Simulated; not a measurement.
These are results of DFT PBE, scalar-relativistic, plane waves, PAW, and for the lanthanide a 4f-in-core norm-conserving potential, in the program, not measurements. Settings: cutoff 690 eV, Γ-centred meshes spaced at most about 0.3 Å⁻¹, and about 0.25 Å⁻¹ or finer for metals (2π included), Gaussian smearing. No spin polarisation.

These are static total energies at zero pressure.

Two forms of HoPt2 were relaxed alike.

A.

```cif
data_structure
_symmetry_space_group_name_H-M 'P6/mmm'
_symmetry_Int_Tables_number 191
_cell_length_a 4.4343
_cell_length_b 4.4343
_cell_length_c 3.6391
_cell_angle_alpha 90.000
_cell_angle_beta 90.000
_cell_angle_gamma 120.000
_cell_volume 61.97
loop_
_atom_site_label
_atom_site_type_symbol
_atom_site_symmetry_multiplicity
_atom_site_Wyckoff_symbol
_atom_site_fract_x
_atom_site_fract_y
_atom_site_fract_z
_atom_site_occupancy
Ho1 Ho 1 b 0.00000 0.00000 0.50000 1
Pt1 Pt 2 c 0.33333 0.66667 0.00000 1
```

B.

```cif
data_structure
_symmetry_space_group_name_H-M 'Immm'
_symmetry_Int_Tables_number 71
_cell_length_a 3.1408
_cell_length_b 3.9463
_cell_length_c 9.1098
_cell_angle_alpha 90.000
_cell_angle_beta 90.000
_cell_angle_gamma 90.000
_cell_volume 112.91
loop_
_atom_site_label
_atom_site_type_symbol
_atom_site_symmetry_multiplicity
_atom_site_Wyckoff_symbol
_atom_site_fract_x
_atom_site_fract_y
_atom_site_fract_z
_atom_site_occupancy
Ho1 Ho 2 a 0.00000 0.00000 0.00000 1
Pt1 Pt 4 i 0.00000 0.00000 0.66791 1
```

Task: Which form is favoured at zero pressure, and by what margin per atom?

Result: A is lower, by 62 meV/atom. A has space group P6/mmm (No. 191), 20.7 Å³/atom and no gap on its mesh; B has space group Immm (No. 71), 18.8 Å³/atom and no gap. Counting all near atoms (those within 1.25 times the shortest distance at each site; a plus sign parts nearer from farther groups), A has Ho 12+2, Pt 3+6 and B has Ho 12, Pt 12. The lower one is the more open, so pressure narrows the difference. In A, Ho has 12 Pt at 3.14 Å and 2 Ho at 3.64 Å; Pt is surrounded by 3 Pt at 2.56 Å and 6 Ho at 3.14 Å. In B, around Ho lie 10 Pt at 2.95–3.03 Å, 2 Ho at 3.14 Å and 2 Ho at 3.95 Å; around Pt lie 7 Pt at 2.93–3.14 Å and 5 Ho at 2.95–3.03 Å. Both come from invented guesses. The lowest form computed isn't among them: it has the cubic Laves (C15) type, space group Fd-3m (No. 227), 18.8 Å³/atom, is reached from a cell as deposited in COD and lies 150 meV/atom below the best shown.

These runs have no spin–orbit coupling, which can matter for Pt. Cells relaxed within their symmetry can be saddle points. Some structure types and database cells were kept out of the candidates from the start, so a known form may be missing.

The lanthanide is trivalent by construction, without f bands, f moments or other valences.
